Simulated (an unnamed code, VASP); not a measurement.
# Two plane-wave programs on InGaN2

The input INCAR:

```
ALGO = Fast ; EDIFF = 1E-6
ENCUT = 520 ; GGA = PE
ISIF = 2 ; ISMEAR = 0
LASPH = True ; LCHARG = True
LELF = True ; LREAL = False
LVHAR = True ; LWAVE = False
NBANDS = 26 ; NELM = 100
PREC = Accurate ; SIGMA = 0.05
```

KPOINTS

```
k-points
0
Gamma
  12 12 6
```

File POSCAR:

```
InGaN2
1.0
    3.2531188126      0.0000000000      0.0000000000
   -1.6265594063      2.8172835332      0.0000000000
    0.0000000000      0.0000000000      5.6459904210
In Ga N
1 1 2
Direct
    0.0000000000      0.0000000000      1.0121580279
    0.6666666700      0.3333333300      0.5082213461
    0.6666666700      0.3333333300      0.0990568849
    0.0000000000      0.0000000000      0.6221627411
```

Input for the unnamed code:

```yaml
crystal:
  lattice:
    - [3.2531188126, 0.0, 0.0]
    - [-1.6265594063, 2.8172835332, 0.0]
    - [0.0, 0.0, 5.645990421]
  atoms:
    - { symbol: In, position: [0.0, 0.0, 1.0121580279] }
    - { symbol: Ga, position: [0.66666667, 0.33333333, 0.5082213461] }
    - { symbol: "N", position: [0.66666667, 0.33333333, 0.0990568849] }
    - { symbol: "N", position: [0.0, 0.0, 0.6221627411] }
basis:
  ecutwfc: 420
kpoints:
  mp_grid: { grid: [12, 12, 6] }
hamiltonian:
  xc: pbe
scf:
  occupations: { method: gaussian, width: 0.05 }
output:
  forces: true
  stress: true
  eigenvalues: true
  populations: true
```

Alike in both runs: task single point; functional PBE; k mesh 12 × 12 × 6; occupations gaussian, width 0.05 eV; no spin polarisation.

|  | VASP | unnamed code |
| --- | --- | --- |
| version | VASP 6.6.1 | unnamed code |
| potentials or method | VASP PAW PBE potentials, release 64 (In_d, Ga_d, N) | scalar-relativistic, plane waves, PAW |
| plane-wave cutoff (eV) | 520 | 420 |
| valence electrons in the cell | 36 | 36 |

VASP gave:

- gap on the k mesh at the Fermi level (eV): 0.30
- least direct gap on the mesh (eV): 0.30
- pressure (GPa): 22.6
- largest component of the traceless stress (GPa): 23.12
- rms of the force components (eV/Å): 1.406

**Question.** Estimate the unnamed code's values.

**Answer.** gap on the k mesh at the Fermi level (eV): 0.31; least direct gap on the mesh (eV): 0.31; pressure (GPa): 22.6; largest component of the traceless stress (GPa): 23.07; rms of the force components (eV/Å): 1.412.

Atom by atom the forces differ by 0.008 eV/Å (rms over components). With one functional, cell and mesh, what is left measures potentials, basis and numerics.

Caveats: so large a pressure means that the cell lies far from this level's equilibrium, or that cutoff or potentials fall short (VASP); spin-orbit coupling is left out, which moves the levels of the heavy elements; forces of over 1 eV/Å show positions far from the minimum, so gaps and moduli don't describe the material at rest.

Run times:

- unnamed code: 27 s of wall time on 1 thread (processor not recorded), started by `dft run input.yaml --threads 1 --pin off --max-ram 1331MiB --backend cpu --events-out ev --progress --plain --runs-dir out`.

Each time is that of a single run on a shared host, so it is rough. A run may also have computed things that aren't shown. The unnamed code was a development build. These times show the scale of the cost.
